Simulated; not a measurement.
BeSe:

```xyz
2
Lattice="0.0000 2.5350 2.5350 2.5350 0.0000 2.5350 2.5350 2.5350 0.0000" Properties=species:S:1:pos:R:3 pbc="T T T"
Se    3.8025    3.8025    3.8025
Be    0.0000    0.0000    0.0000
```

Base run:

```yaml
Program: an electronic-structure code
Functional: PBE
Potentials_or_basis: all-electron PAW datasets made for the crystal
Cutoff: 220 eV (chosen from the basis error)
k_mesh: 6 × 6 × 6
Occupations: fermi-dirac, width 0.05 eV
Spin: no spin polarisation
```

Its results: band gap on the k mesh 2.53 eV, indirect (least direct gap 4.70 eV); pressure 5.4 GPa.

Problem. The run is repeated on the same cell with these changes: functional from PBE to HSE06; cutoff from 220 eV (chosen from the basis error) to 380 eV (chosen from the basis error). What comes out?

Solution. Band gap on the k mesh 3.36 eV, indirect (least direct gap 5.81 eV); pressure 4.0 GPa.

HSE06 gives the wider gap, since exact exchange removes part of the self-interaction.

A k mesh can miss the band edges.

The runs don't all hold the same shells in valence.

Wall time of the runs with 2 atoms in the input: PBE single point, 3.1 s; HSE06 single point, 70 s. They ran on one thread of Intel Xeon at 2.7 GHz. This isn't a like-for-like benchmark. The hosts were shared, and the program was a development build.
